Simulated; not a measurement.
Crystal: LiBr.

```xyz
2
Lattice="0.0000 2.7506 2.7506 2.7506 0.0000 2.7506 2.7506 2.7506 0.0000" Properties=species:S:1:pos:R:3 pbc="T T T"
Br    2.7506    2.7506    2.7506
Li    0.0000    0.0000    0.0000
```

Base run:

| Property | Result |
| --- | --- |
| Program | unnamed code |
| Functional | LDA |
| Potentials or basis | all-electron LAPW, scalar-relativistic |
| Cutoff | 142 eV (chosen from the basis error) |
| Basis error allowed | 0.001 eV/atom |
| k mesh | 8 × 8 × 8 |
| Occupations | fermi-dirac, width 0.05 eV |
| Spin | no spin polarisation |

Its results: band gap on the k mesh 4.64 eV, direct; pressure -2.8 GPa.

Problem. The run is repeated on the same cell with these changes: functional from LDA to PBEsol. What comes out?

Solution. Band gap on the k mesh 4.76 eV, direct; pressure -1.3 GPa.

PBEsol binds less tightly than LDA, so the same cell stands under more pressure.

Wall-clock times with 2 atoms in the input: LDA band structure, 6.3 s; PBEsol band structure, 6.7 s. They ran on one thread of Arm Neoverse V1. The times give a sense of scale, and aren't a controlled comparison. The hosts were shared with other jobs. The program was a development build.
